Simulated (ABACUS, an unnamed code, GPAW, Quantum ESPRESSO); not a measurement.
**Fitting the PBEsol energy curve of PtSn2**

Symmetry: Fm-3m, No. 225, cubic system. The conventional cell has a = 6.425 Å, b = 6.425 Å, c = 6.425 Å, α = 90.00°, β = 90.00°, γ = 90.00°. Pt (site symmetry m-3m) is surrounded by 8 Sn at 2.78 Å. Around Sn (site symmetry -43m) lie 4 Pt at 2.78 Å.

The cell was scaled at fixed shape and fractions and run with the unnamed code, all-electron LAPW, scalar-relativistic; PBEsol, k mesh 7 × 7 × 7 on the cell of 3 atoms, fermi-dirac occupations of 0.05 eV, no spin polarisation, no spin-orbit coupling. Energies are those that the program minimises, any entropy of the smearing included. For a metal such a mesh isn't converged to the digits shown.

| V (Å³/atom) | energy over the lowest row (meV/atom) |
| --- | --- |
| 20.7762 | 48.55 |
| 21.2182 | 24.96 |
| 21.6603 | 9.56 |
| 22.1023 | 1.51 |
| 22.5444 | 0.00 |
| 22.9864 | ? |
| 23.4285 | 13.77 |

**Question.** Fit the third-order Birch-Murnaghan form, give V0, B0 and B′, and predict the energy left open.

**Answer.** With y = (V0/V)^(2/3), E = E0 + (9 V0 B0/16) [(y - 1)³ B′ + (y - 1)² (6 - 4y)]. Least squares through the rows shown give V0 = 22.4321 Å³/atom, E0 = -0.20 meV, B0 = 110.1 GPa (1 eV/Å³ = 160.218 GPa) and B′ = 4.84, with a largest miss of 0.01 meV. At V = 22.9864 the form with these constants gives 4.29 meV; the run gave 4.31 meV an atom. Other set-ups at this level, from all their volumes (Å³/atom, GPa): ABACUS, PseudoDojo NC SR 0.4.1 PBEsol standard, plane waves: V0 22.495, B0 110.2; GPAW, PAW data sets generated for this functional: V0 22.365, B0 110; Quantum ESPRESSO, PseudoDojo 0.4.1 SR PBEsol standard: V0 22.494, B0 110.2; Quantum ESPRESSO, GBRV 1.5 PBEsol: V0 22.408, B0 110.4.

Wall time of the runs with 3 atoms in the input: PBEsol equation of state in the unnamed code, 52 s on 2 threads. They ran on various AMD EPYC and Arm Neoverse processors. The hosts were shared with other jobs. The unnamed code was a development build. The version of Quantum ESPRESSO was 7.5.
